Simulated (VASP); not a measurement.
# Li3As (P6_3/mmc) in VASP: further runs, part 2 of 2

VASP 6.6.1. The steps go on from the part before.

## Step 3: Relaxation of cell and atoms, PBE+D3(BJ)

This run uses another cell than the first one, of 15.80 Å³/atom, 1.070 times its volume.

Input file INCAR:

```
SYSTEM = Li3As
PREC = Accurate
ENCUT = 600
EDIFF = 1E-7
ISMEAR = 0
SIGMA = 0.02
LREAL = .False.
LASPH = .True.
NELM = 100
ALGO = Fast
ISIF = 3
LWAVE = .False.
LCHARG = .False.
GGA = PE
IVDW = 12
IBRION = 2
NSW = 70
EDIFFG = -0.02
```

Input file KPOINTS:

```
regular mesh
0
Gamma
  9 9 4
  0 0 0
```

Input file POSCAR:

```
Li3As
1.0
    4.3414720000      0.0000000000      0.0000000000
   -2.1707360000      3.7598250000      0.0000000000
    0.0000000000      0.0000000000      7.7456090000
Li As
6 2
Direct
    0.0000000000      0.0000000000      0.2500000000
    0.0000000000      0.0000000000      0.7500000000
    0.3333330000      0.6666670000      0.5852150000
    0.6666670000      0.3333330000      0.0852150000
    0.6666670000      0.3333330000      0.4147850000
    0.3333330000      0.6666670000      0.9147850000
    0.3333330000      0.6666670000      0.2500000000
    0.6666670000      0.3333330000      0.7500000000
```

Potentials or basis: VASP PAW PBE potentials, release 64 (Li_sv, As).

Launch:

```bash
$ cat potpaw_PBE.64/Li_sv/POTCAR potpaw_PBE.64/As/POTCAR > POTCAR
$ mpirun -np 1 vasp_std > vasp.out
```

OUTCAR:

```text
SYSTEM = Li3As
   PREC = Accurate
   ENCUT = 600
   EDIFF = 1E-7
   ISMEAR = 0
   LREAL = .False.
   LASPH = .True.
   NELM = 100
   ISIF = 3
   GGA = PE
   IVDW = 12
   IBRION = 2
   NSW = 70
   EDIFFG = -0.02
 IVDW          = 12

 ion  position               nearest neighbor table
   1  0.000  0.000  0.250-   7 2.51   7 2.51   7 2.51
   2  0.000  0.000  0.750-   8 2.51   8 2.51   8 2.51
   3  0.333  0.667  0.585-   6 2.55   7 2.60
   4  0.667  0.333  0.085-   5 2.55   8 2.60
   5  0.667  0.333  0.415-   4 2.55   8 2.60
   6  0.333  0.667  0.915-   3 2.55   7 2.60
   7  0.333  0.667  0.250-   1 2.51   1 2.51   1 2.51   6 2.60   3 2.60
   8  0.667  0.333  0.750-   2 2.51   2 2.51   2 2.51   5 2.60   4 2.60

  LATTYP: Found a hexagonal cell.
 ALAT       =     4.3414720000
 C/A-ratio  =     1.7840974213

  Lattice vectors:

 A1 = (   4.3414720000,   0.0000000000,   0.0000000000)
 A2 = (  -2.1707360000,   3.7598250000,   0.0000000000)
 A3 = (   0.0000000000,   0.0000000000,   7.7456090000)

Analysis of symmetry for initial positions (statically):
=====================================================================
 Subroutine PRICEL returns:
 Original cell was already a primitive cell.

 Routine SETGRP: Setting up the symmetry group for a
 hexagonal supercell.

 Subroutine GETGRP returns: Found 24 space group operations
 (whereof 12 operations were pure point group operations)
 out of a pool of 24 trial point group operations.

The static configuration has the point symmetry D_3d.
 The point group associated with its full space group is D_6h.

Analysis of symmetry for dynamics (positions and initial velocities):
=====================================================================
 Subroutine PRICEL returns:
 Original cell was already a primitive cell.

 Routine SETGRP: Setting up the symmetry group for a
 hexagonal supercell.

 Subroutine GETGRP returns: Found 24 space group operations
 (whereof 12 operations were pure point group operations)
[... 119 lines left out ...]
   IBRION =      2    ionic relax: 0-MD 1-quasi-New 2-CG
   NFREE  =      1    steps in history (QN), initial steepest desc. (CG)
   ISIF   =      3    stress and relaxation
   ISYM   =      2    0-nonsym 1-usesym 2-fastsym
   POTIM  = 0.5000    time-step for ionic-motion
   TEBEG  =    0.0;   TEEND  =   0.0 temperature during run
   PSTRESS=    0.0 pullay stress
   NELECT =      28.0000    total number of electrons
   NUPDOWN=      -1.0000    fix difference up-down
   EMIN   =  10.00;   EMAX   =-10.00  energy-range for DOS
   EFERMI =   0.00;   METHOD = LEGACY
   ISMEAR =     0;   SIGMA  =   0.02  broadening in eV -4-tet -1-fermi 0-gaus
   EFERMI_NEDOS =   21; number of points for ismear=-14 and -15
   IALGO  =     68    algorithm
   IMIX   =      4    mixing-type and parameters
     AMIX     =   0.40;   BMIX     =  1.00
     AMIX_MAG =   1.60;   BMIX_MAG =  1.00
  volume/ion in A,a.u.               =      15.80       106.65
  Fermi-wavevector in a.u.,A,eV,Ry     =   0.990469  1.871715 13.347701  0.981028
  Thomas-Fermi vector in A             =   2.122141
   LORBIT       =      0    0 simple, 1 ext, 2 COOP (PROOUT), +10 PAW based schemes
   GGA     = PE    functional components
   LHFCALC =     F    Hartree Fock is set to
   AEXX    =    0.0000 exact exchange contribution
   IVDW    =    12    specifies the selected vdW correction
   LEPSILON=     F    determine dielectric tensor
   LRPA    =     F    only Hartree local field effects (RPA)
 conjugate gradient relaxation of ions
 non-spin polarized calculation
 RMM-DIIS sequential band-by-band and
 Gauss-broadening in eV      SIGMA  =   0.02
  energy-cutoff  :      600.00
  volume of cell :      126.43
 maximum number of plane-waves:      4247
 NGX is ok and might be reduce to    36
   NGX = 17   NGY = 17   NGZ = 31

--------------------------------------- Ionic step        1  -------------------------------------------

 number of electron      27.9999967 magnetization

 Free energy of the ion-electron system (eV)
  ---------------------------------------------------
  ext. energy  EPLUGINS =         0.00000000
  ---------------------------------------------------
  free energy    TOTEN  =       -26.55690758 eV

  energy without entropy =      -26.55690758  energy(sigma->0) =      -26.55690758

------------------------ aborting loop because EDIFF is reached ----------------------------------------

 Edisp (eV)   -2.24395

 E8    (eV) :    -0.9344
[... 175 lines left out ...]
--------------------------------------- Ionic step        5  -------------------------------------------

 number of electron      27.9999988 magnetization

 Free energy of the ion-electron system (eV)
  ---------------------------------------------------
  ext. energy  EPLUGINS =         0.00000000
  ---------------------------------------------------
  free energy    TOTEN  =       -26.45366276 eV

  energy without entropy =      -26.45366276  energy(sigma->0) =      -26.45366276

 E-fermi :   2.8951     XC(G=0):  -8.7585

 val. band max:        2.6720880704   @ k =   0.0000   0.0000   0.0000
 cond. band min:       3.1689929314   @ k =   0.3333   0.3333   0.0000
 fundamental gap:      0.4969048610
 Fermi energy:         2.8950726415

 k-point     1 :       0.0000    0.0000    0.0000
  band No.  band energies     occupation
      1     -42.9964      2.00000
      2     -42.9683      2.00000
      3     -42.9677      2.00000
      4     -42.9402      2.00000
      5     -42.7069      2.00000
      6     -42.7068      2.00000
[... 505 lines left out ...]
      6     -42.7080      2.00000
[... 11 lines left out ...]
     18       6.9520      0.00000
     19       9.3703      0.00000

 [... further k-points ...]

------------------------ aborting loop because EDIFF is reached ----------------------------------------

 Edisp (eV)   -2.41733

 E8    (eV) :    -1.0084
[... 31 lines left out ...]
  FREE ENERGIE OF THE ION-ELECTRON SYSTEM (eV)
  ---------------------------------------------------
  free  energy   TOTEN  =       -28.8709901566 eV

  energy  without entropy=      -28.8709901566  energy(sigma->0) =      -28.87099016

 reached required accuracy - stopping structural energy minimisation
```

OSZICAR:

```text
N       E                     dE             d eps       ncg     rms          rms(c)
DAV:   1     0.159332136312E+03    0.15933E+03   -0.13780E+04  1368   0.164E+03
DAV:   2     0.119254237668E+01   -0.15814E+03   -0.15246E+03  1641   0.364E+02
DAV:   3    -0.236302573747E+02   -0.24823E+02   -0.24727E+02  2299   0.815E+01
[... 127 lines left out ...]
RMM:   9    -0.264536621638E+02   -0.34899E-06   -0.31732E-06  1348   0.880E-03    0.301E-04
RMM:  10    -0.264536622994E+02   -0.13565E-06   -0.20595E-06  1268   0.741E-03    0.645E-04
RMM:  11    -0.264536625721E+02   -0.27271E-06   -0.14964E-06  1260   0.637E-03    0.215E-04
RMM:  12    -0.264536626805E+02   -0.10838E-06   -0.10377E-06  1219   0.555E-03    0.194E-04
RMM:  13    -0.264536627559E+02   -0.75411E-07   -0.75634E-07  1186   0.493E-03
   5 F= -.28870990E+02 E0= -.28870990E+02  d E =-.347020E-03
```

CONTCAR:

```text
Li3As
   1.00000000000000
     4.2451969576941391   -0.0000000000000000    0.0000000000000000
    -2.1225984788470695    3.6764483703988566    0.0000000000000000
    -0.0000000000000000   -0.0000000000000000    7.5533062777068132
  Li              As
     6     2
Direct
     0.0000000000000000    0.0000000000000000    0.2500000000000000
     1.0000000000000000    0.0000000000000000    0.7500000000000000
     0.3333330000000032    0.6666669999999968    0.5850313028031416
     0.6666669999999968    0.3333330000000032    0.0850313028031417
     0.6666669999999968    0.3333330000000032    0.4149686971968583
     0.3333330000000032    0.6666669999999968    0.9149686971968584
     0.3333330000000032    0.6666669999999968    0.2500000000000000
     0.6666669999999968    0.3333330000000032    0.7500000000000000

  0.00000000E+00  0.00000000E+00  0.00000000E+00
  0.00000000E+00  0.00000000E+00  0.00000000E+00
  0.00000000E+00  0.00000000E+00  0.00000000E+00
  0.00000000E+00  0.00000000E+00  0.00000000E+00
  0.00000000E+00  0.00000000E+00  0.00000000E+00
  0.00000000E+00  0.00000000E+00  0.00000000E+00
  0.00000000E+00  0.00000000E+00  0.00000000E+00
  0.00000000E+00  0.00000000E+00  0.00000000E+00
```

Wall time 7.1 min (1 thread of Intel Xeon 6975P-C (Granite Rapids), shared host); peak memory 0.35 GiB.

What came out:

```
Free energy                            : -28.8710 eV
Relaxed volume                         : 14.74 Å³/atom
Relaxed cell                           : a = 4.245 Å, b = 4.245 Å, c = 7.553 Å, α = 90.00°, β = 90.00°, γ = 120.00°
Space group after relaxing (to 0.05 Å) : P6_3/mmc (No. 194)
Energy gained by relaxing              : 8.8 meV/atom
Ionic steps                            : 5
Pressure after relaxing                : 0.0 GPa
Largest force after relaxing           : 0.009 eV/Å
Band gap on the k mesh                 : 0.50 eV, indirect (least direct gap 2.10 eV)
Dispersion energy per atom             : -0.302 eV
```

Forces on the atoms (eV/Å):
```
Li   0.000  0.000  0.000
Li   0.000  0.000  0.000
Li   0.000  0.000  0.009
Li   0.000  0.000  0.009
Li   0.000  0.000 -0.009
Li   0.000  0.000 -0.009
As   0.000  0.000  0.000
As   0.000  0.000  0.000
```

Stress tensor (GPa, compression positive):
```
 0.06  0.00  0.00
 0.00  0.06  0.00
 0.00  0.00 -0.10
```

Step by step:
```tsv
step	energy change (eV)	largest force (eV/Å)	pressure (GPa)	volume (Å³)
1	0.0000	0.0232	-2.48	126.43
2	-0.0527	0.0055	-1.30	122.01
3	-0.0697	0.0118	-0.10	118.22
4	-0.0698	0.0133	0.00	117.92
5	-0.0701	0.0088	0.00	117.89
```

Final structure:
```
Li As
1.0
     4.24520    0.00000    0.00000
    -2.12260    3.67645    0.00000
     0.00000    0.00000    7.55331
Li As
6 2
Cartesian
  0.0000 0.0000 1.8883
  4.2452 0.0000 5.6650
  0.0000 2.4510 4.4189
  2.1226 1.2255 0.6423
  2.1226 1.2255 3.1344
  0.0000 2.4510 6.9110
  0.0000 2.4510 1.8883
  2.1226 1.2255 5.6650
```

Levels at points of the mesh, in eV from the valence-band top:
```tsv
k point	band 11	band 12	band 13	band 14	band 15	band 16	band 17	band 18
(0.00, 0.00, 0.00)	-0.48	-0.48	0.00	0.00	2.13	3.72	3.81	3.81
(0.00, 0.00, 0.50)	-0.24	-0.24	-0.24	-0.24	3.55	3.55	3.73	3.73
```

Caveat: the cutoff is under 1.25 times the usual one of these potentials, so pressure, stress and relaxed cells hold a basis-set (Pulay) error; an odd mesh through Γ misses points on the zone boundary, where band edges often lie.
